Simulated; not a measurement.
MoS2:

```
Mo S
1.0
     1.58000    0.91221    6.15000
    -1.58000    0.91221    6.15000
     0.00000   -1.82443    6.15000
Mo S
1 2
Direct
  0.00000 0.00000 0.00000
  0.41700 0.41700 0.41700
  0.25000 0.25000 0.25000
```

Measurements of this composition are mostly on another form, of space group No. 194.

- Program: an electronic-structure code
- Task: relaxation of cell and atoms
- Functional: HSE06
- Potentials or basis: built-in PAW
- Cutoff: 420 eV (not typed: the program's choice for these potentials)
- k mesh: 6 × 6 × 6
- Occupations: fermi-dirac, width 0.05 eV
- Spin: no spin polarisation

At the start: volume 17.73 Å³/atom.

Task: Where does the relaxation end?

Result: It ends after 13 steps and the volume is 20.74 Å³/atom (+17.0 %); space group R3m (No. 160, to 0.05 Å).

Step by step:
| step | energy change (eV) | largest force (eV/Å) | volume (Å³) |
| --- | --- | --- | --- |
| 1 | 0.0000 | 0.0940 | 53.18 |
| 2 | -0.0260 | 0.1242 | 55.59 |
| 3 | -0.0326 | 0.0765 | 56.85 |
| 4 | -0.0363 | 0.0279 | 58.85 |
| 5 | -0.0366 | 0.0361 | 59.15 |
| 6 | -0.0366 | 0.0031 | 59.29 |
| 7 | -0.0390 | 0.0037 | 59.29 |
| 8 | -0.0395 | 0.0035 | 59.96 |
| 9 | -0.0399 | 0.0240 | 61.31 |
| 10 | -0.0400 | 0.0009 | 61.60 |
| 11 | -0.0399 | 0.0037 | 62.13 |
| 12 | -0.0399 | 0.0006 | 62.23 |
| 13 | -0.0403 | 0.0005 | 62.23 |

Final structure:
```
Mo S
1.0
     1.57522    0.90945    7.23947
    -1.57522    0.90945    7.23947
     0.00000   -1.81890    7.23947
Mo S
1 2
Direct
  0.00011 0.00011 0.00011
  0.40471 0.40471 0.40471
  0.26218 0.26218 0.26218
```

Caveat: the volume moved by over 15 %; the plane-wave basis is chosen anew once the cell has moved, so the energies of steps on either side of that aren't comparable; the PAW data sets come from PBE, with cores solved anew for the run's functional, which leaves a small shift of forces and pressure.

Run time: the HSE06 cell relaxation behind this (3 atoms in its input) took 4.5 min on one NVIDIA H100 GPU, with 2 threads of AMD EPYC 7R13 (Zen 3). The host was shared with other jobs. The program was a development build.
